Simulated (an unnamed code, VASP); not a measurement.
**Two plane-wave programs on Bi**

File INCAR:

```
SYSTEM = Bi
PREC     = Accurate       ! precision mode
ENCUT    = 600            ! plane-wave cutoff, eV
EDIFF    = 1E-7           ! SCF threshold, eV
ISMEAR   = -1             ! smearing method
SIGMA    = 0.05           ! smearing width, eV
LREAL    = .False.        ! projectors in reciprocal space
LASPH    = .True.         ! aspherical terms in the spheres
NELM     = 100            ! most SCF steps
ALGO     = Normal         ! electronic algorithm
ISIF     = 3              ! what is computed and relaxed
LWAVE    = .False.        ! write WAVECAR
LCHARG   = .False.        ! write CHGCAR
GGA      = CA             ! functional
IBRION   = 2              ! ionic algorithm
NSW      = 60             ! ionic steps
EDIFFG   = -0.02          ! ionic threshold
```

KPOINTS

```
Automatic mesh
0
Gamma
  9 9 9
  0 0 0
```

The input POSCAR:

```
Bi
1.0
   -1.9814305318      1.9814305318      1.9814305318
    1.9814305318     -1.9814305318      1.9814305318
    1.9814305318      1.9814305318     -1.9814305318
Bi
1
Direct
    0.0000000000      0.0000000000      0.0000000000
```

The input input.yaml:

```yaml
crystal:
  lattice:
    - [-1.9814305318, 1.9814305318, 1.9814305318]
    - [1.9814305318, -1.9814305318, 1.9814305318]
    - [1.9814305318, 1.9814305318, -1.9814305318]
  atoms:
    - { symbol: Bi, position: [0.0, 0.0, 0.0] }
hamiltonian:
  xc: lda
  pseudopotentials: { kind: paw }
kpoints:
  mp_grid: { grid: [9, 9, 9] }
scf:
  occupations: { method: fermi_dirac, width: 0.05 }
output:
  forces: true
  stress: true
relax:
  f_tol: 0.01
  max_steps: 40
  cell: { stress_tol: 0.05 }
```

This isn't the form of Bi at room conditions, which is rhombohedral.

Alike in both runs: task relaxation of cell and atoms; functional LDA; k mesh 9 × 9 × 9; occupations fermi-dirac, width 0.05 eV; no spin polarisation.

```csv
,VASP,unnamed code
version,VASP 6.6.1,unnamed code
potentials or method,"VASP PAW LDA potentials, release 64 (Bi_d)",unnamed-code PAW
plane-wave cutoff (eV),600,420
valence electrons in the cell,15,15
```

|  | VASP | unnamed code | unnamed code less VASP |
| --- | --- | --- | --- |
| relaxed volume (Å³/atom) | 29.42 | 29.34 | -0.073 |
| relaxed cell length with the largest relative difference (Å) | 3.368 | 3.366 | -0.0028 |
| energy change over the relaxation (meV/atom) | -18 | -19 | -1.5 |

Caveats: the plane-wave basis is chosen anew once the cell has moved, so the energies of steps on either side of that aren't comparable (unnamed code); the PAW data sets come from PBE, with cores solved anew for the run's functional, which leaves a small shift of forces and pressure (unnamed code).

Run times:

- unnamed code: 2 s of wall time on 2 threads of an Intel Xeon at 2.7 GHz, started by `dft run input.yaml --threads 2 --pin off --max-ram 5632MiB --backend cpu --events-out ev --progress --plain --runs-dir out`.

Each time is that of a single run on a host shared with other jobs, which can slow it. The unnamed code's time covers its whole relaxation, of 5 steps. The unnamed code was a development build.
